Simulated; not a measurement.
# Cancellation of cutoff errors in HgO$_{2}$

Computed with DFT PBE, scalar-relativistic, plane waves, PAW.

```xyz
3
Lattice="2.2351 -2.7296 0.0000 2.2351 2.7296 0.0000 -1.1138 0.0000 3.3383" Properties=species:S:1:pos:R:3 pbc="T T T"
Hg    0.0000    0.0000    0.0000
O     1.8160    0.0000    0.9347
O     1.5405    0.0000    2.4036
```

| Quantity | Value |
| --- | --- |
| Γ-centred k-mesh | 10×10×10 |
| occupation rule | Gaussian smearing, 0.02 eV |
| spin treatment | unpolarised |

A second cell has all atoms moved and the lattice slightly strained:

```yaml
crystal:
  lattice:
    - [2.23135, -2.72057, 0.00098]
    - [2.21909, 2.71053, 0.00898]
    - [-1.10139, 0.00739, 3.35793]
  atoms:
    - { symbol: Hg, position: [0.03901, 0.01677, 0.98937] }
    - { symbol: O, position: [0.50791, 0.47516, 0.29337] }
    - { symbol: O, position: [0.52637, 0.53747, 0.72321] }
```

It ran on a 8×8×8 mesh, another than the first cell's, which shifts the difference by nearly the same amount at every cutoff. Both were run at several values of the cutoff; energies per atom at zero smearing, errors against the largest value (600 eV), which isn't proved converged itself.

```tsv
cutoff	error, first cell (meV)	error, second cell (meV)
200 eV	7689.45	7726.73
250 eV	1608.70	1624.88
300 eV	336.89	334.85
350 eV	64.43	64.30
420 eV	5.59	5.54
```

Problem. At the largest value the second cell lies 3.98 meV/atom above the first. What is the error of that difference at each value, and where does each quantity come within 1 meV/atom?

Solution. The error of the difference is the second cell's error less the first's:
| cutoff | difference (meV) | its error (meV) |
| --- | --- | --- |
| 200 eV | 41.25 | 37.28 |
| 250 eV | 20.15 | 16.18 |
| 300 eV | 1.93 | -2.05 |
| 350 eV | 3.85 | -0.12 |
| 420 eV | 3.93 | -0.04 |

No value below the largest brings the first cell's total energy within 1 meV/atom, while the difference is there from 350 eV on. Most of the error cancels, by a factor of about 165 in the median. A missing short wave mostly misdescribes the region near each nucleus, which both cells share; what doesn't cancel comes largely from the change of volume and bonding.

1 further run of this set isn't shown.

Timing: 12 timed runs behind this (PBE single point; inputs of 3 atoms) needed 2 to 13 s of wall time each (median 4.6 s), on 2 threads (processor not recorded). The program was a development build.
